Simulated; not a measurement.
# OsO2: the cost of one run

Method: DFT LDA+U (U = 6 eV, J = 0.9 eV on Os d), plane waves, PAW, no spin–orbit coupling unless a run says so.

1 further run of the same task is left out (it didn't finish).

### Step 1. The structure to begin with

It takes space group P4_2/mnm (No. 136, tetragonal). Conventional cell: a = 4.500 Å, b = 4.500 Å, c = 3.184 Å, α = 90.00°, β = 90.00°, γ = 90.00°. Around Os (site symmetry mmm) lie 6 O at 1.96 to 2.01 Å. O (site symmetry m2m) is surrounded by 3 Os at 1.96 to 2.01 Å.

Coordinates:

```cif
data_structure
_symmetry_space_group_name_H-M 'P4_2/mnm'
_symmetry_Int_Tables_number 136
_cell_length_a 4.5003
_cell_length_b 4.5003
_cell_length_c 3.1839
_cell_angle_alpha 90.000
_cell_angle_beta 90.000
_cell_angle_gamma 90.000
_cell_volume 64.48
loop_
_atom_site_label
_atom_site_type_symbol
_atom_site_symmetry_multiplicity
_atom_site_Wyckoff_symbol
_atom_site_fract_x
_atom_site_fract_y
_atom_site_fract_z
_atom_site_occupancy
Os1 Os 2 a 0.00000 0.00000 0.00000 1
O1 O 4 f 0.30810 0.30810 0.00000 1
```

An earlier series on this cell reached its lowest free state from «ferromagnetic start, free, default search», perhaps among other starts.

### Step 2. Ferrimagnetic site moments held at first, then free

File input.yaml:

```yaml
crystal:
  lattice:
    - [4.50030066, 0.0, 0.0]
    - [0.0, 4.50030066, 0.0]
    - [0.0, 0.0, 3.18390046]
  atoms:
    - { symbol: Os, position: [0.0, 0.0, 0.0], spin: 0.88 }
    - { symbol: Os, position: [0.5, 0.5, 0.5], spin: -0.35 }
    - { symbol: O, position: [0.3081, 0.3081, 0.0] }
    - { symbol: O, position: [0.1919, 0.8081, 0.5] }
    - { symbol: O, position: [0.6919, 0.6919, 0.0] }
    - { symbol: O, position: [0.8081, 0.1919, 0.5] }
basis:
  ecutwfc: 420
  ecutrho_ratio: 4
kpoints:
  mp_grid: { grid: [4, 4, 6] }
hamiltonian:
  xc: lda
  hubbard:
    sites:
      - { site: 0, l: d, u: 6.0, j: 0.9 }
      - { site: 1, l: d, u: 6.0, j: 0.9 }
scf:
  occupations: { method: gaussian, width: 0.05 }
  lower_state_search: "off"
  max_iter: 150
output:
  forces: true
  stress: true
  eigenvalues: true
  populations: true
  hubbard: { sites: [{ site: 0, l: d }, { site: 1, l: d }] }
magnetization:
  spin_polarized: true
  spin_locking: { lock_spins: true, n_iters: 12 }
```

The lock is temporary (n_iters 12) and is released on the way.

On the command line:

```console
$ dft run input.yaml --threads 4 --pin off --max-ram 6144MiB --backend cpu --events-out ev --progress --plain --runs-dir out
```

What time and memory should one allow on 4 threads of Arm Neoverse N1, shared host?

About 10 s, with a peak of 0.46 GiB.
